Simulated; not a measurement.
An 8-atom cell of YO2H (P2_1/m) from a materials database, relaxed with r2SCAN. It is monoclinic, P2_1/m (No. 11); conventional cell a = 4.303 Å, b = 3.638 Å, c = 5.964 Å, β = 109.0°, 11.04 Å³ an atom. Y is surrounded by 7 O at 2.27–2.45 Å; H is surrounded by 1 O at 0.96 Å; O is surrounded by 4 Y at 2.27–2.30 Å; O is surrounded by 1 H at 0.96 Å and 3 Y at 2.36–2.45 Å.

```xyz
8
Lattice="4.3032 0.0000 0.0024 0.0000 3.6382 0.0000 -1.9400 0.0000 5.6396" Properties=species:S:1:pos:R:3 pbc="T T T"
Y     0.0916    2.7287    3.8855
Y     2.2716    0.9096    1.7564
H    -1.7030    0.9096    5.2012
H     4.0661    2.7287    0.4407
O     0.1352    0.9096    2.5340
O     2.2280    2.7287    3.1080
O    -0.7455    0.9096    5.2914
O     3.1087    2.7287    0.3505
```

3 runs of the program on this cell differ in the functional (and in the settings that go with it). Levels are in eV from each run's valence top; v1 is the last filled band, c1 the first empty one.

Run A, mean stress 0.0 GPa (compression positive):

| point | v2 | v1 | c1 | c2 |
| --- | --- | --- | --- | --- |
| Γ | -0.52 | -0.06 | 4.78 | 5.28 |
| Z | -0.57 | -0.57 | 5.53 | 5.53 |
| D | -0.59 | -0.59 | 5.70 | 5.70 |
| B | -0.45 | 0.00 | 5.71 | 6.01 |

Run B, mean stress +2.7 GPa (compression positive):

| point | v2 | v1 | c1 | c2 |
| --- | --- | --- | --- | --- |
| Γ | -0.49 | -0.06 | 4.24 | 4.82 |
| Z | -0.56 | -0.56 | 5.07 | 5.07 |
| D | -0.57 | -0.57 | 5.24 | 5.24 |
| B | -0.43 | 0.00 | 5.25 | 5.47 |

Run C, mean stress -0.7 GPa (compression positive):

| point | v2 | v1 | c1 | c2 |
| --- | --- | --- | --- | --- |
| Γ | -0.54 | -0.06 | 6.51 | 7.13 |
| Z | -0.62 | -0.62 | 7.41 | 7.41 |
| D | -0.65 | -0.65 | 7.59 | 7.59 |
| B | -0.47 | 0.00 | 7.58 | 7.82 |

Q: Match the runs to PBE, r2SCAN, PBE0.

A: A is r2SCAN, B is PBE, C is PBE0. In order of the gap: PBE 4.24, r2SCAN 4.78, PBE0 6.51 eV. The stress vanishes for r2SCAN, which relaxed the cell.

Spin-unpolarised throughout; all numbers are computed.

The runs are scalar-relativistic, without spin-orbit coupling.

The stress of a hybrid is loosely converged in these runs.

The meshes of the hybrids are coarse, so their gaps aren't converged to the digits shown.

Wall time of the runs with 8 atoms in the input: PBE band structure, 6.4 s; r2SCAN single point, 9.9 s; PBE relaxation, 25 s; r2SCAN relaxation, 37 s; PBE0 single point, 88 s. They ran on 4 threads of Intel Xeon Platinum 8375C (Ice Lake). Launch command: `dft run input.yaml --threads 4 --pin off --max-ram 5529MiB --backend cpu --events-out ev --progress --plain --runs-dir out`. This isn't a like-for-like benchmark. The hosts were shared, so the times are rough. The program was a development build.
